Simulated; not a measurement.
The cell comes from COD entry 1542071, which wasn't checked; take it as a given geometry.

An input for TlF: DFT, PBE, all-electron LAPW, Dirac equation with spin-orbit coupling.

```yaml
crystal:
  lattice:
    - [-1.8855, 1.8855, 3.0575]
    - [1.8855, -1.8855, 3.0575]
    - [1.8855, 1.8855, -3.0575]
  atoms:
    - { symbol: Tl, position: [0.0, 0.0, 0.0] }
    - { symbol: F, position: [0.5, 0.5, 0.0] }
kpoints:
  mp_grid: { grid: [10, 10, 10] }
  band_path:
    path:
      - [0.0, 0.0, 0.0]
      - [0.0, 0.0, 0.5]
      - [0.25, 0.25, 0.25]
      - [0.0, 0.5, 0.0]
      - [0.0, 0.0, 0.0]
      - [0.5, 0.5, -0.5]
      - [0.3450736464, 0.6549263536, -0.3450736464]
      - [-0.3450736464, 0.3450736464, 0.3450736464]
      - [0.0, 0.0, 0.0]
    npoints: 5
scf:
  occupations: { method: fermi_dirac, width: 0.02 }
hamiltonian:
  xc: pbe
  pseudopotentials: { kind: all_electron, lapw: { basis_error: 0.00025 } }
output:
  forces: true
  stress: true
  eigenvalues: true
magnetization:
  noncollinear: true
  spin_orbit: true
```

The results part of the log:

```
SCF 1 converged in 8 iterations: F = -554664.943332 eV  dr2 = 1.18e-8
NSCF: frozen V_eff on 41 k-points
SCF converged after 8 iterations
Magnetization: |M| = 0.0000 μB,  M = (+0.0000, +0.0000, +0.0000) μB
Absolute magnetization: 0.0000 μB (∫|m|)
  site 0: m = (+0.0000, +0.0000, +0.0000) μB, |m| = 0.0000 μB  (R = 1.46 Å)
  site 1: m = (+0.0000, +0.0000, +0.0000) μB, |m| = 0.0000 μB  (R = 1.21 Å)
Free energy (F): -554664.943332 eV
Harris-Foulkes:  -554664.943332 eV  (|F-HF|=3.11e-8)
Internal energy: -554664.943332 eV  (E = F + TS)
E sigma→0 (E₀):  -554664.943332 eV
Fermi energy:    9.923157 eV
--- Per-component energies (eV) ---
  E_band       = -5552.452579
  E_kinetic    = 641727.451722
  E_xc         = -10676.201190
  E_electrostatic = -1185716.193864  (all electrons and nuclei)
  E_smearing   = -0.000000  (= −TS)
  E_closure    = 0.000000  (closes the sum)
  Σ components = -554664.943332   (vs F -554664.943332, Δ=0.00e0)
  Basis errors (estimates in eV, not in F): energy 9.6e-5 per atom: plane waves 8.8e-5 (6.9e-5 summed), levels above the bands 3.6e-272, relativity 4.5e-8, radial functions 7.4e-6, core shells 2.9e-9; eigenvalues (radial functions only) 2.2e-5; not estimated: angular momenta, meshes, grids; target (lapw.basis_error) 2.5e-4; muffin-tin radii F 1.209 Å, Tl 1.457 Å
--- Forces (eV/Å), atoms counted from 1 ---
  atom   1  Tl    -0.00000000     0.00000000    -0.00000000
  atom   2  F      0.00000000     0.00000000    -0.00000000
  max |Σ_I F_I| component: 5.17e-26 eV/Å
--- Stress (GPa, compression-positive) ---
        4.890996      -0.000000      -0.000000
       -0.000000       4.890996       0.000000
       -0.000000       0.000000      -0.180118
  P = ⅓ Tr σ = 3.2006 GPa (32.006 kbar)
--- Band table (eV; the first three rows and the last of 102) ---
  k-point 0: bands = ["-371.3923", "-371.3923", "-371.3857", "-371.3857", "-350.5633", "-350.5633", "-350.5629", "-350.5629", "-350.5544", "-350.5544", "-115.4277", "-115.4277", "-101.1205", "-101.1205", "-101.1198", "-101.1198", "-101.1103", "-101.1103", "-96.5226", "-96.5226", "-96.5221", "-96.5221", "-96.5181", "-96.5181", "-96.5101", "-96.5101", "-75.7728", "-75.7728", "-55.5952", "-55.5952", "-55.5560", "-55.5560", "-12.2349", "-12.2349", "-1.8160", "-1.8160", "-1.7833", "-1.7833", "0.3231", "0.3231", "0.3649", "0.3649", "0.4552", "0.4552", "4.0941", "4.0941", "6.1190", "6.1190", "6.2076", "6.2076", "6.4616", "6.4616", "16.5012", "16.5012", "19.2359", "19.2359", "20.1955", "20.1955", "21.3349", "21.3349", "21.9068", "21.9068", "22.0779", "22.0779"]
  k-point 1: bands = ["-371.3923", "-371.3923", "-371.3857", "-371.3857", "-350.5633", "-350.5633", "-350.5629", "-350.5629", "-350.5544", "-350.5544", "-115.4277", "-115.4277", "-101.1205", "-101.1205", "-101.1198", "-101.1198", "-101.1103", "-101.1103", "-96.5226", "-96.5226", "-96.5221", "-96.5221", "-96.5181", "-96.5181", "-96.5101", "-96.5101", "-75.7728", "-75.7728", "-55.5952", "-55.5952", "-55.5561", "-55.5561", "-12.2232", "-12.2232", "-1.8176", "-1.8176", "-1.7817", "-1.7817", "0.3306", "0.3306", "0.3616", "0.3616", "0.4349", "0.4349", "3.9693", "3.9693", "6.1273", "6.1273", "6.4522", "6.4522", "6.6289", "6.6289", "16.0040", "16.0040", "18.2327", "18.2327", "18.9519", "18.9519", "20.2180", "20.2180", "22.4607", "22.4607", "23.0141", "23.0141"]
  k-point 2: bands = ["-371.3923", "-371.3923", "-371.3857", "-371.3857", "-350.5633", "-350.5633", "-350.5629", "-350.5629", "-350.5544", "-350.5544", "-115.4277", "-115.4277", "-101.1205", "-101.1205", "-101.1198", "-101.1198", "-101.1103", "-101.1103", "-96.5226", "-96.5226", "-96.5221", "-96.5221", "-96.5181", "-96.5181", "-96.5101", "-96.5101", "-75.7728", "-75.7728", "-55.5954", "-55.5954", "-55.5565", "-55.5565", "-12.1971", "-12.1971", "-1.8186", "-1.8186", "-1.7690", "-1.7690", "0.3341", "0.3341", "0.3610", "0.3610", "0.4340", "0.4340", "3.9161", "3.9161", "6.0267", "6.0267", "6.4184", "6.4184", "7.4649", "7.4649", "14.8135", "14.8135", "16.5624", "16.5624", "17.6516", "17.6516", "19.0790", "19.0790", "23.0583", "23.0583", "24.5090", "24.5090"]
  k-point 101: bands = ["-371.3923", "-371.3923", "-371.3857", "-371.3857", "-350.5633", "-350.5633", "-350.5629", "-350.5629", "-350.5544", "-350.5544", "-115.4277", "-115.4277", "-101.1205", "-101.1205", "-101.1198", "-101.1198", "-101.1103", "-101.1103", "-96.5226", "-96.5226", "-96.5221", "-96.5221", "-96.5181", "-96.5181", "-96.5101", "-96.5101", "-75.7728", "-75.7728", "-55.5959", "-55.5959", "-55.5563", "-55.5563", "-12.1878", "-12.1878", "-1.7732", "-1.7732", "-1.7302", "-1.7302", "0.3516", "0.3516", "0.4571", "0.4571", "0.5447", "0.5447", "5.3514", "5.3514", "5.9053", "5.9053", "6.0121", "6.0121", "6.1360", "6.1360", "11.9759", "11.9759", "16.2204", "16.2204", "17.4299", "17.4299", "18.7116", "18.7116", "22.7789", "22.7789", "28.7505", "28.7505"]
```

Timing: the run behind this (2 atoms in its input) needed 2.7 min on one thread (processor not recorded). The program was a development build.
